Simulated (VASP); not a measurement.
Runs of VASP 6.6.1 on SrMg2. It takes space group P6_3/mmc (No. 194, hexagonal). The conventional cell has a = 3.716 Å, b = 3.716 Å, c = 16.865 Å, α = 90.00°, β = 90.00°, γ = 120.00°. Sr (site symmetry -6m2) has 6 Mg at 3.67 Å and 6 Sr at 3.72 Å as nearest neighbours. Mg (site symmetry 3m) is surrounded by 9 Mg at 3.28 to 3.72 Å and 3 Sr at 3.67 Å. The cell comes from a database or a generator and needn't be the stable form of this composition.

```tsv
task	level	spin	cell	k mesh	cutoff (eV)	gap on the mesh (eV)	pressure (GPa)	relaxed volume (Å³/atom)	largest force (eV/Å)
relaxation of cell and atoms	RPBE	off	relaxed	8 × 8 × 2	600	none	0.0	35.30	0.01
band structure	BLYP	off	as given	8 × 8 × 2	520	-	0.8	-	0.07
relaxation of cell and atoms	BLYP	off	relaxed	8 × 8 × 2	600	none	0.0	36.93	-
relaxation of cell and atoms	revPBE	off	relaxed	8 × 8 × 2	600	none	0.0	(b)	-
band structure	revPBE	off	as given	8 × 8 × 2	520	-	0.4	-	0.06
band structure	PBEsol	SOC, no magnetisation	as given	6 × 6 × 2	520	-	-1.0	-	0.15
band structure	RPBE	off	as given	8 × 8 × 2	520	-	0.6	-	0.07
band structure	PW91	off	as given	8 × 8 × 2	520	-	(a)	-	0.06
```

Alike in all rows: potentials or basis VASP PAW PBE potentials, release 64 (Sr_sv, Mg); smearing fermi-dirac 0.05 eV.

Fill in the values left out.

(a) -0.3; (b) 34.74.

Caveats: the PAW data sets were made with another functional, which shifts forces and pressure a little.

A k mesh can miss the band edges, and rows without SOC leave out spin-orbit coupling on Sr.

A gap of «none» marks a metal or a gap under the smearing width.

Runs at the PBE level aren't shown here.

Cost: 8 timed runs behind this (inputs of 6 atoms) took 4.5 to 22 min of wall time each (median 7.4 min), on one MPI rank of Intel Xeon Platinum 8488C (Sapphire Rapids). For example: revPBE band structure, 4.5 min; PW91 band structure, 5.6 min; revPBE cell relaxation, 7.2 min; RPBE cell relaxation, 7.5 min; PBEsol band structure with spin-orbit coupling, 22 min; BLYP cell relaxation, 22 min. The times give a sense of scale, and aren't a controlled comparison. The hosts were shared with other jobs, which can slow a run.
